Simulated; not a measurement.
Method: DFT PBE, scalar-relativistic, plane waves, PAW. All cells share a 420 eV cutoff and Γ-centred k meshes spaced at most about 0.3 Å⁻¹ (2π included). No spin polarisation.

Each guess is relaxed in cell and atoms at zero pressure, on a coarse mesh first where it starts far from rest and then on a converged one. The steps can't lower the symmetry of the start, but it can rise. Energies are static (0 K, no zero-point motion).

Two unrelaxed guesses for LiCl:

A.

```cif
data_structure
_symmetry_space_group_name_H-M 'P1'
_symmetry_Int_Tables_number 1
_cell_length_a 3.7294
_cell_length_b 3.7294
_cell_length_c 3.8734
_cell_angle_alpha 96.342
_cell_angle_beta 96.342
_cell_angle_gamma 100.961
_cell_volume 52.09
loop_
_atom_site_label
_atom_site_type_symbol
_atom_site_symmetry_multiplicity
_atom_site_Wyckoff_symbol
_atom_site_fract_x
_atom_site_fract_y
_atom_site_fract_z
_atom_site_occupancy
Li1 Li 1 a 0.96049 0.03951 0.50000 1
Li2 Li 1 a 0.36482 0.53662 0.08431 1
Cl1 Cl 1 a 0.03951 0.96049 0.00000 1
Cl2 Cl 1 a 0.53662 0.36482 0.58431 1
```

B.

```cif
data_structure
_symmetry_space_group_name_H-M 'Cmcm'
_symmetry_Int_Tables_number 63
_cell_length_a 4.3381
_cell_length_b 5.3013
_cell_length_c 13.0963
_cell_angle_alpha 90.000
_cell_angle_beta 90.000
_cell_angle_gamma 90.000
_cell_volume 301.19
loop_
_atom_site_label
_atom_site_type_symbol
_atom_site_symmetry_multiplicity
_atom_site_Wyckoff_symbol
_atom_site_fract_x
_atom_site_fract_y
_atom_site_fract_z
_atom_site_occupancy
Li1 Li 8 f 0.50000 0.29210 0.58387 1
Li2 Li 4 c 0.50000 0.20780 0.25000 1
Cl1 Cl 8 f 0.50000 0.70790 0.58387 1
Cl2 Cl 4 c 0.50000 0.79220 0.25000 1
```

Question: Where do they end, and which end is lower?

Answer: Both fall into one structure. A: P1 at 13.0 Å³/atom → Fm-3m (rock salt type) at 17.1 Å³/atom; B: Cmcm at 12.5 Å³/atom → Fm-3m (rock salt type) at 17.1 Å³/atom. Conventional cell: a = 5.150 Å. Around Li lie 6 Cl at 2.58 Å; Cl is surrounded by 6 Li at 2.58 Å.

```cif
data_structure
_symmetry_space_group_name_H-M 'Fm-3m'
_symmetry_Int_Tables_number 225
_cell_length_a 5.1503
_cell_length_b 5.1503
_cell_length_c 5.1503
_cell_angle_alpha 90.000
_cell_angle_beta 90.000
_cell_angle_gamma 90.000
_cell_volume 136.61
loop_
_atom_site_label
_atom_site_type_symbol
_atom_site_symmetry_multiplicity
_atom_site_Wyckoff_symbol
_atom_site_fract_x
_atom_site_fract_y
_atom_site_fract_z
_atom_site_occupancy
Li1 Li 4 a 0.00000 0.00000 0.00000 1
Cl1 Cl 4 b 0.50000 0.00000 0.00000 1
```

Cells without such a test can be saddle points. Shaken at random and relaxed again, the end of A came back. This end isn't the lowest form computed: that has the wurtzite type, space group P6_3mc (No. 186), is reached from a Materials Project cell and lies 26 meV/atom below it. Some candidate types were left out of the draw beforehand, so a known form may be missing.
